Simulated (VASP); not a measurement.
Input of a VASP 6.6.1 run:

File INCAR:

```
SYSTEM = ZrO2
  ALGO = Normal
  EDIFF = 1E-6
  EDIFFG = -0.02
  ENCUT = 600
  GGA = PE
  IBRION = 2
  ISIF = 3
  ISMEAR = -1
  LASPH = .TRUE.
  LCHARG = .FALSE.
  LREAL = .FALSE.
  LWAVE = .FALSE.
  NELM = 60
  NSW = 60
  PREC = Accurate
  SIGMA = 0.05
```

File KPOINTS:

```
k-points
0
G
  7 7 5
  0 0 0
```

The input POSCAR:

```
ZrO2
1.0
    3.5961000000      0.0000000000      0.0000000000
    0.0000000000      3.5961000000      0.0000000000
    0.0000000000      0.0000000000      5.1770000000
Zr O
2 4
Direct
    0.5000000000      0.5000000000      0.5000000000
    0.0000000000      0.0000000000      0.0000000000
    0.5000000000      0.0000000000      0.7970000000
    0.5000000000      0.0000000000      0.2970000000
    0.0000000000      0.5000000000      0.7030000000
    0.0000000000      0.5000000000      0.2030000000
```

Potentials or basis: VASP PAW PBE potentials, release 64 (Zr_sv, O).

Command:

```console
$ cat potpaw_PBE.64/Zr_sv/POTCAR potpaw_PBE.64/O/POTCAR > POTCAR
$ mpirun -np 1 vasp_std > vasp.out
```

Problem. Predict the relaxed cell.

Solution. a = 3.622 Å, b = 3.622 Å, c = 5.267 Å, α = 90.00°, β = 90.00°, γ = 90.00°.

Problem. What does it give for the relaxed volume?

Solution. 11.52 Å³/atom.

Problem. What does it give for the space group after relaxing (to 0.05 Å)?

Solution. P4_2/nmc (No. 137).

Problem. Predict the band gap on the k mesh.

Solution. 4.02 eV, indirect (least direct gap 4.11 eV).

Stress tensor (GPa, compression positive):
```
-0.10  0.00  0.00
 0.00 -0.10  0.00
 0.00  0.00  0.20
```

Caveat: an odd mesh through Γ misses points on the zone boundary, where band edges often lie. Zero-point motion and thermal expansion aren't in these numbers.

Timing: the PBE cell relaxation behind this (6 atoms in its input) needed 3.2 min of wall time on one MPI rank of Intel Xeon 6975P-C (Granite Rapids). The host was shared with other jobs, which can slow a run.
